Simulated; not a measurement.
# Te2W: the cost of one run

Computed with an electronic-structure code (DFT PBEsol+D3(BJ), scalar-relativistic, plane waves, PAW, unless a step's input says otherwise).

11 further runs of the same task are left out: 11 set aside as unsound or not needed. Runs told in other sessions of the task aren't counted.

## Step 1: The starting structure

The structure is hexagonal, space group P6_3/mmc (No. 194). The conventional cell has a = 3.436 Å, b = 3.436 Å, c = 13.389 Å, α = 90.00°, β = 90.00°, γ = 120.00°. Te (site symmetry 3m) is surrounded by 3 W at 2.70 Å. W (site symmetry -6m2) is surrounded by 6 Te at 2.70 Å.

As a file:

```cif
data_structure
_symmetry_space_group_name_H-M 'P 1'
_symmetry_Int_Tables_number 1
_cell_length_a 3.4362
_cell_length_b 3.4362
_cell_length_c 13.3887
_cell_angle_alpha 90.000
_cell_angle_beta 90.000
_cell_angle_gamma 120.000
_cell_volume 136.91
loop_
_atom_site_label
_atom_site_type_symbol
_atom_site_fract_x
_atom_site_fract_y
_atom_site_fract_z
_atom_site_occupancy
Te1 Te 0.33333 0.66667 0.38640 1
Te2 Te 0.66667 0.33333 0.61360 1
Te3 Te 0.66667 0.33333 0.88634 1
Te4 Te 0.33333 0.66667 0.11366 1
W1 W 0.33333 0.66667 0.74998 1
W2 W 0.66667 0.33333 0.25002 1
```

It goes back to an entry of the Materials Project, which need not be the stable form.

It is the result of an earlier relaxation at this level (volume 22.82 Å³/atom; gap on the mesh: 0.68 eV).

## Step 2: Plan of the line

The energy is mapped over a normal mode and a strain (zone-centre modes of the cell shown) (x along [1 0 0], y along [1 2 0], z along [0 0 1] of the conventional cell).

First coordinate, amplitude of mode 4 (36 cm⁻¹), largest displacement in the unstrained cell: 11 values from −0.210 Å. Second coordinate, equal normal strain along x, y and z: 7 values from −2.50 %.

Nothing else is relaxed (the pattern is fixed in fractional coordinates). Energies count from the relaxed high-symmetry cell. Points are written as (first, second).

The modes come from a phonon run on the reference cell, made beforehand.

The patterns, per unit of each coordinate (Å):

```
atom      x1     y1     z1
 Te1   0.996  0.000  0.000
 Te2  -0.996  0.000  0.000
 Te3  -0.996  0.000  0.000
 Te4   0.996  0.000  0.000
  W5  -1.000  0.000  0.000
  W6   1.000  0.000  0.000
```

## Step 3: Point (−0.210 Å, −2.50 %)

File input.yaml:

```yaml
crystal:
  lattice:
    - [3.3503259334, 0.0, 0.0]
    - [-1.6751629667, 2.9014673693, 0.0]
    - [0.0, 0.0, 13.0540089214]
  atoms:
    - { symbol: Te, position: [0.2724603318, 0.6666666667, 0.3863999708] }
    - { symbol: Te, position: [0.7275396682, 0.3333333333, 0.6136000292] }
    - { symbol: Te, position: [0.7275649688, 0.3333333333, 0.8863391996] }
    - { symbol: Te, position: [0.2724350312, 0.6666666667, 0.1136608004] }
    - { symbol: W, position: [0.3944467904, 0.6666666667, 0.7499784207] }
    - { symbol: W, position: [0.6055532096, 0.3333333333, 0.2500215793] }
basis:
  ecutwfc: 420
kpoints:
  mp_grid: { grid: [9, 9, 2] }
hamiltonian:
  xc: pbesol
  pseudopotentials: { kind: paw, paw: { folder: soft_1 } }
  dispersion: d3bj
scf:
  occupations: { method: gaussian, width: 0.05 }
output:
  forces: true
  stress: true
  eigenvalues: true
```

Started as:

```bash
dft run input.yaml --threads 2 --pin off --max-ram 4096MiB --backend cpu --events-out ev --progress --plain --runs-dir out
```

Q: Estimate wall time and peak memory on 2 threads of Intel Xeon 6975P-C (Granite Rapids), shared host.

About 7.5 s, with a peak of 0.71 GiB.
